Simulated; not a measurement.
## KBF4 — quadrupolar parameters

The cell is a Materials Project structure (computed, not necessarily an observed phase), taken as it stands.

Space group Pnma (No. 62); a = 8.5337, b = 5.3624, c = 6.9410 Å.

```csv
site,Wyckoff,site symmetry,x,y,z
K,4c,.m.,0.6831,0.2500,0.3413
B,4c,.m.,0.0637,0.2500,0.6891
F9,8d,1,0.4220,0.5363,0.3071
F13,4c,.m.,0.9167,0.2500,0.6001
F17,4c,.m.,0.1847,0.2500,0.5523
```

One atom of each set is listed.

Level of theory: DFT, r2SCAN, plane waves and PAW, scalar-relativistic, 500 eV cutoff, Γ-centred 3×4×3 k-points, Fermi–Dirac smearing 0.02 eV.

V_zz is the principal component of the electric field gradient with the largest magnitude, η = (V_xx − V_yy)/V_zz and C_Q = eQV_zz/h.

³⁹K: I = 3/2, Q = 60.30 mb; B-11: I = 3/2, Q = 40.59 mb. Quadrupole moments are those of Pyykkö's year-2017 table.

Q: What field gradients does the calculation give at each kind of site?

A: 

```tsv
site	atoms	first shell	V_zz (10²¹ V/m²)	η	C_Q (MHz)
K	4	12 F at 2.68–3.27 Å	0.94	0.83	1.37
B	4	4 F at 1.40–1.41 Å	-0.12	0.85	-0.116
F9	8	1 B at 1.41 Å; also 3 K at 2.72–2.84 Å	13.98	0.01	–
F13	4	1 B at 1.40 Å; also 3 K at 2.68–3.27 Å	14.68	0.01	–
F17	4	1 B at 1.40 Å; also 3 K at 2.73–3.00 Å	14.37	0.01	–
```

At F9, F13 and F17 V_zz points along its bond to B (within 1°) in each case.

F has no stable isotope with a ground-state quadrupole moment in the table, so no C_Q is given.

The largest force is 0.3 eV/Å, so the atoms aren't at the calculated equilibrium and relaxing them would move these values.

The run behind this (24 atoms in its input) took 57 s on one thread of Intel Xeon Platinum 8375C (Ice Lake). Command: `dft run input.yaml --threads 1 --pin off --max-ram 2560MiB --backend cpu --events-out ev --progress --plain --runs-dir out`. The host was shared, and the program was a development build.
